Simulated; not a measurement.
WN (P-6m2)

Theory: DFT PBE, scalar-relativistic, plane waves, PAW.

Cutoff 420 eV; k points 18×18×14 on the computed 2-atom cell (Γ-centred); Gaussian smearing, width 0.10 eV; no spin polarisation.

The structure is relaxed at this level of theory with its symmetry kept. Whether it is the stable form of this composition wasn't checked.

```
CELL_PARAMETERS angstrom
2.86796 0.00000 0.00000
-1.43398 2.48373 0.00000
0.00000 0.00000 2.90249
ATOMIC_POSITIONS crystal
W 0.33333 0.66667 0.50000
N 0.00000 0.00000 0.00000
```

```
Space group                                                       : P-6m2 (No. 187)
Volume per atom                                                   : 10.34 Å³
Formation energy from the elements' standard states (uncorrected) : -0.067 eV/atom
Kohn–Sham band gap                                                : none (metal)
Density of states at the Fermi level                              : 1.04 states/eV per cell
Löwdin character within 0.5 eV of the Fermi level                 : W 5d 78 %, N 2p 16 %
Bulk modulus                                                      : 372 GPa
Its pressure derivative                                           : 4.5
Bader charges (e)                                                 : W (1 in the cell) 1.44, N (1 in the cell) -1.44
```

Spin-orbit coupling is left out, which matters for the bands of heavy elements. Spin polarisation was left out, and a magnetic state may lie lower.

Cost: 9 runs of about 6.7 core-minutes in all, on Intel Xeon Platinum 8259CL (Skylake/Cascade Lake) (shared hosts).